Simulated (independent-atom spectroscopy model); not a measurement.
## K₂PtC₂: microprobe k-ratios

Material: K₂PtC₂, density 4.157 g/cm³ (from a DFT-relaxed cell). Simulated microprobe data: single-scattering Monte Carlo (8000 tracks, Dirac elastic cross sections, Joy-Luo stopping), k-ratios against notional pure-element standards, absorption on the way out, no fluorescence or Coster-Kronig feeding. H to Be give no line. Absorption of lines under 1 keV comes from tables that are poor there, so their k-ratios are uncertain by tens of per cent; lines near an edge of the matrix are ill-defined too.

Beam 15 keV at normal incidence, take-off angle 40°.

| line | mass share (%) | k-ratio | k / mass fraction | escaping fraction | mean depth (nm) |
| --- | --- | --- | --- | --- | --- |
| K Kα | 26.3 | 0.245 | 0.93 | 0.76 | 390 |
| Pt Mα | 65.6 | 0.594 | 0.91 | 0.80 | 420 |
| C Kα | 8.1 | 0.0413 | 0.51 | 0.16 | 480 |

Run: 0.68 s of CPU time on 1 thread of Intel(R) Xeon(R) Processor @ 2.60GHz (shared host), peak memory 0.87 GiB. The time includes the standards where they had not yet been cached.
